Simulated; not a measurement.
## Is this GeF₂ structure stable?

It was relaxed at this level from a cell as deposited in COD.

The calculation used DFT PBE, scalar-relativistic, plane waves, PAW. The final run on the 12-atom cell used 420 eV, a Γ-centred 6×4×4 mesh, 0.02 eV smearing and no spin polarisation.

Space group P2_12_12_1 (No. 19). a = 5.135 Å, b = 5.242 Å, c = 8.397 Å, α = 90.00°, β = 90.00°, γ = 90.00°
| atom | site | symmetry | x | y | z |
| --- | --- | --- | --- | --- | --- |
| Ge | 4a | 1 | 0.2197 | 0.5364 | 0.1246 |
| F | 4a | 1 | 0.9704 | 0.6397 | 0.9719 |
| F | 4a | 1 | 0.1070 | 0.7738 | 0.2778 |

The zero of energy is the elements' standard structures at the same level (F₂ as a molecule); no fitted shifts are applied.

Q: These tests were run: energy against the elements; phonons at Γ. What do they show?

A:

```json
{"test": "energy against the elements", "result": "−2.095 eV/atom"}
{"test": "phonons at Γ", "result": "lowest optical mode 24 cm⁻¹"}
```

It fails none of these tests. Competing phases weren't compared here. Phonons away from Γ weren't computed.

No dispersion correction is applied, so the spacing and binding between layers, chains or molecules are poorly described. The run for the phonons used a 6×4×4 k mesh.

Timing: 4 of the runs behind this took 13 s to 20 min of wall time each, on one thread of Intel Xeon 6975P-C (Granite Rapids) or Intel Xeon Platinum 8259CL (Skylake/Cascade Lake). The hosts were shared, and the program was a development build.
